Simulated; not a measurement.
Set up this calculation, as the native input.

```yaml
Task: relaxation of cell and atoms
Functional: r2SCAN
Potentials_or_basis: built-in PAW
Cutoff: "500 eV (not typed: the program's choice for these potentials)"
k_mesh: 10 × 10 × 8
Occupations: fermi-dirac, width 0.05 eV
Spin: collinear spin, ferromagnetic start
Starting_moments: "[0.0, 1.0] μB"
Target_pressure: 2 GPa
Target_pressure_GPa: 2
```

Crystal: NiPt.

```
CELL_PARAMETERS angstrom
2.70994 0.00000 0.00000
0.00000 2.70994 0.00000
0.00000 0.00000 3.57832
ATOMIC_POSITIONS crystal
Pt 0.00000 0.00000 0.00000
Ni 0.50000 0.50000 0.50000
```

The cell comes from a database or a generator and needn't be the stable form of this composition.

One way to write it, as run:

input.yaml

```yaml
crystal:
  lattice:
    - [2.7099397941, 0.0, 0.0]
    - [0.0, 2.7099397941, 0.0]
    - [0.0, 0.0, 3.57832]
  atoms:
    - { symbol: Pt, position: [0.0, 0.0, 0.0] }
    - { symbol: Ni, position: [0.5, 0.5, 0.5], spin: 1.0 }
hamiltonian:
  xc: r2scan
  pseudopotentials: { kind: paw }
magnetization:
  spin_polarized: true
kpoints:
  mp_grid: { grid: [10, 10, 8] }
scf:
  occupations: { method: fermi_dirac, width: 0.05 }
output:
  forces: true
  stress: true
  eigenvalues: true
relax:
  f_tol: 0.01
  max_steps: 40
  cell: { stress_tol: 0.05, p_target: 2.0 }
```

Potentials or basis: built-in PAW.

Launch:

```sh
$ dft run input.yaml --threads 2 --pin off --max-ram 5632MiB --backend cpu --events-out ev --progress --plain --runs-dir out
```

It gave:

- Relaxed volume: 13.02 Å³/atom
- Relaxed cell: a = 2.708 Å, b = 2.708 Å, c = 3.551 Å, α = 90.00°, β = 90.00°, γ = 90.00°
- Space group after relaxing (to 0.05 Å): P4/mmm (No. 123)
- Energy change on relaxing (the enthalpy is what falls): +0.6 meV/atom
- Ionic steps: 6
- Pressure after relaxing: 2.0 GPa
- Band gap on the k mesh: none (metal or under the smearing width)
- Net moment: 1.35 μB per cell
- Absolute moment: 1.53 μB per cell
- Site moments: Pt +0.43; Ni +1.00 μB

Caveat: the magnetic or orbital state may not be the lowest; the plane-wave basis is chosen anew once the cell has moved, so the energies of steps on either side of that aren't comparable; the PAW data sets come from PBE, with cores solved anew for the run's functional, which leaves a small shift of forces and pressure.

It took 36 s on 2 threads of Intel(R) Xeon(R) 6975P-C (Granite Rapids), on a shared host, peak memory 0.56 GiB.
